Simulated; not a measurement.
Run this with the DFT code, driven from Python and show what comes out.

`edit_sras2pd2.py`:
```python
import warnings

import dft as az

warnings.simplefilter("ignore", az.DeckWarning)

sras2pd2 = (
    az.Lattice.from_parameters(6.020039, 6.020039, 6.020039, alpha=137.1498, beta=137.1498, gamma=62.20765)
    .atom("Sr", [0.0, 0.0, 0.0])
    .atom("As", [0.623793, 0.623793, 0.0])
    .atom("As", [0.376207, 0.376207, 0.0])
    .atom("Pd", [0.75, 0.25, 0.5])
    .atom("Pd", [0.25, 0.75, 0.5])
)

model = (
    sras2pd2.calculation()
    .functional("PBEsol")
    .pseudopotentials("paw")
    .kpoints(7, 7, 7)
    .occupations(az.OccupationsMethod.FERMI_DIRAC, width=100 * az.meV)
    .band_table()
)
typed = model.input()
rows = []
for value in [1, 2, 3]:
    edited = typed.set(az.key.basis.xc_grid, value)
    rep = az.Session.from_dict(edited).plan().execute().report
    rows.append((value, rep["free_energy_ev"], rep["n_iterations"], len(rep["eigenvalues_ev"][0]) if "eigenvalues_ev" in rep else 0))
print("       xc grid            F eV      iterations    bands listed")
for row in rows:
    print(f"{str(row[0]):>14s}  {row[1]:14.5f}  {row[2]:14d}  {row[3]:14d}")
```

`python edit_sras2pd2.py` gives:
```text
       xc grid            F eV      iterations    bands listed
             1    -26935.56290               9              46
             2    -26935.56290               9              46
             3    -26935.56290               9              46
```

Total energies depend on the potentials; only differences at equal settings carry meaning. A total without «per atom» is that of the whole cell that was run. For a metal this k-point mesh is coarse: on a finer one energies can move by several to tens of meV an atom and pressures by half a GPa or more, differences at one mesh by less. This cell is a computed structure, which may not be the phase found in nature. It ran for 12 s on 1 thread of AMD EPYC 9R45 96-Core Processor (Zen 5), on a shared host, peak memory 0.63 GiB.
